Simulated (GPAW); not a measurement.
Runs of GPAW 26.7.0 on Os. The structure is hexagonal, space group P6_3/mmc (No. 194). Conventional cell: a = 2.734 Å, b = 2.734 Å, c = 4.320 Å, α = 90.00°, β = 90.00°, γ = 120.00°. Os (site symmetry -6m2) is surrounded by 12 Os at 2.68 to 2.73 Å. 

```tsv
task	level	potentials or basis	spin	cell	k mesh	cutoff (eV)	maxiter	kernel	eta	response ecut	domega0	grid spacing	gap on the mesh (eV)	pressure (GPa)	V0 of scaled cells (Å³/atom)	relaxed volume (Å³/atom)	B0 (GPa)
single point	LDA	the program's PAW data sets (release 1.2.1) made for this functional, pw	off	as given	9 × 9 × 5	500	80	-	-	-	-	-	none	(a)	-	-	-
equation of state	LDA	PAW data sets generated in the run's folder for this functional, pw	off	as given	8 × 8 × 5	600	150	-	-	-	-	-	-	-	13.55	-	452
energy-loss spectrum	PBE	GPAW PAW data sets (gpaw-data 1.2.1), pw	off	as given	9 × 9 × 5	600	150	ALDA	0.1 eV	40 eV	0.1 eV	-	none	-	-	-	-
equation of state	PBE	GPAW PAW data sets (gpaw-data 1.2.1), pw	off	as given	11 × 11 × 6	600	150	-	-	-	-	-	-	-	(b)	-	399
relaxation of cell and atoms	RPBE+D4	the program's PAW data sets (release 1.2.1) made for this functional, pw	off	relaxed	8 × 8 × 5	600	150	-	-	-	-	-	none	-0.1	-	13.89	-
relaxation of cell and atoms	revPBE+D4	the program's PAW data sets (release 1.2.1) made for this functional, pw	off	relaxed	8 × 8 × 5	600	150	-	-	-	-	-	none	-0.1	-	13.91	-
```

Alike in all rows: smearing fermi-dirac 0.05 eV.

Question: Fill in the values left out.

Answer: (a) -13.2; (b) 14.20.

Caveats: the cell was scaled at fixed shape and fractional positions, which overstates the stiffness of a crystal with free parameters, most of all of layers and chains (some runs); the real-space grid changes only in steps as the cell moves (some runs); pairwise dispersion overbinds metals, which lowers pressure and volume (some runs); the cutoff is short for stress and forces, so pressures can be off by a GPa or more (some runs); the highest transitions drop out of the frequency grid (some runs); the Lanczos chain is short for so many electrons, so humps in the spectrum may be artefacts (some runs).

A k mesh can miss the band edges, and the runs leave out spin-orbit coupling on Os.

A gap of «none» marks a metal or a gap under the smearing width.

Not every run made on this cell is shown here.

Time and hardware: 6 timed runs behind this (inputs of 2 atoms) took 20 s to 3 min of wall time each (median 86 s), on one thread of various Arm Neoverse and Intel Xeon processors. Among them: LDA single point, 20 s; RPBE+D4 cell relaxation, 83 s; revPBE+D4 cell relaxation, 83 s; LDA equation of state, 89 s; PBE equation of state, 2.1 min. This isn't a like-for-like benchmark. The hosts were shared, so the times are rough.
